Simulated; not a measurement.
The system is TiAs.

```xyz
4
Lattice="3.6802 0.0000 0.0000 -1.8401 3.1871 0.0000 0.0000 0.0000 6.0237" Properties=species:S:1:pos:R:3 pbc="T T T"
As    0.0000    2.1248    1.5059
As    1.8401    1.0624    4.5178
Ti    0.0000    0.0000    0.0000
Ti    0.0000    0.0000    3.0118
```

The cell is a database's computed one.

Base run:

* Program: an electronic-structure code
* Functional: PBEsol
* Potentials or basis: built-in PAW
* Cutoff: 420 eV (not typed: the program's choice for these potentials)
* k mesh: 8 × 8 × 5
* Occupations: fermi-dirac, width 0.05 eV
* Spin: no spin polarisation
* Hubbard terms: Ti d U = 3 eV

Its results: band gap on the k mesh none (metal or under the smearing width); pressure -0.3 GPa.

The run is repeated on the same cell with these changes: hubbard terms from Ti d U = 3 eV to none; hubbard projectors from ortho-atomic (the default) to none. What comes out?

Band gap on the k mesh none (metal or under the smearing width); pressure -3.5 GPa.

Caveats: the PAW data sets come from PBE, with cores solved anew for the run's functional, which leaves a small shift of forces and pressure; U without spin polarisation on a metal has little footing (some runs); the U is typed as a test and isn't derived for this compound (some runs).

Wall-clock times with 4 atoms in the input: PBEsol+U band structure, 9.3 s; PBEsol band structure, 9.9 s. They ran on 2 threads of Arm Neoverse V1. The times give a sense of scale, and aren't a controlled comparison. The hosts were shared, and the program was a development build.
